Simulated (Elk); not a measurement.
A series in volume per atom on ZnO

All-electron APW+lo DFT of a crystal at fixed atoms; charges and moments inside the muffin-tin spheres and between them, moments signed along the start. The results are calculated, by Elk 11.2.3 patched.

Cell of the first row (space group P6_3mc, No. 186):
```
CELL_PARAMETERS angstrom
3.18310 0.00000 0.00000
-1.59150 2.75660 0.00000
0.00000 0.00000 5.09760
ATOMIC_POSITIONS crystal
Zn 0.33333 0.66667 0.00000
Zn 0.66667 0.33333 0.50000
O 0.33333 0.66667 0.38210
O 0.66667 0.33333 0.88210
```

Settings of every row: method all-electron APW+lo; functional PBE; relativity scalar; k mesh 10x10x6; filling fermi-dirac; smearing width 0.0136 eV; radius times cutoff 8; density cutoff 16 1/bohr; wave l max 10; potential l max 7; inner l max 3; radial mesh scale 2; empty states per atom 8; radial step 4; loop limit 120; point nuclei yes; added local orbitals none.

Atom:
| element | start moment (sign of the seed field) | sphere radius (Å) |
| --- | --- | --- |
| Zn | 0 | 1.0319 |
| Zn | 0 | 1.0319 |
| O | 0 | 0.7726 |
| O | 0 | 0.7726 |

| row | volume per atom (Å³) | interstitial charge (electrons) |
| --- | --- | --- |
| 1 | 11.182 | 6.3523 |
| 2 | 11.42 | 6.4066 |
| 3 | 11.658 | 6.4576 |
| 4 | 11.777 | 6.4820 |
| 5 | 11.896 | 6.5056 |
| 6 | 12.015 | 6.5286 |
| 7 | 12.134 | ? |
| 8 | 12.372 | 6.5934 |
| 9 | 12.61 | 6.6336 |

Question: what interstitial charge should row 7 give?

Worked fit of interstitial charge. Take t = volume per atom − 12, in Å³. The shown rows have t = -0.818, -0.58, -0.342, -0.223, -0.104, 0.015, 0.372, 0.61. Least squares give interstitial charge = 6.52586 + 0.19152 × t − 0.02496 × t² electrons; a straight line predicts inner rows, each left out in turn, worse (root mean square 0.0042 against 0.00022 electrons). The rows lie off it by -0.0002, 0.0002, 0.0002, 0.0001, -0.0001, -0.0001, -0.0003, 0.0002. The withheld row has t = 0.134, so the fit gives 6.52586 + 0.19152 × (0.134) − 0.02496 × (0.134)² = 6.5511 electrons.

The calculation gave 6.5508 electrons. The fit lies 0.0003 electrons (0.11 % of the column's range) above it; its largest miss of a shown row is 0.0003 electrons.

Run times: 9 timed runs behind this (inputs of 4 atoms) needed 5.2 to 22 min of wall time each (median 18 min), on one thread of Arm Neoverse N1 or Intel Xeon 6975P-C (Granite Rapids). Launch command: `OMP_NUM_THREADS=1 elk`. The hosts were shared, so the times are rough.
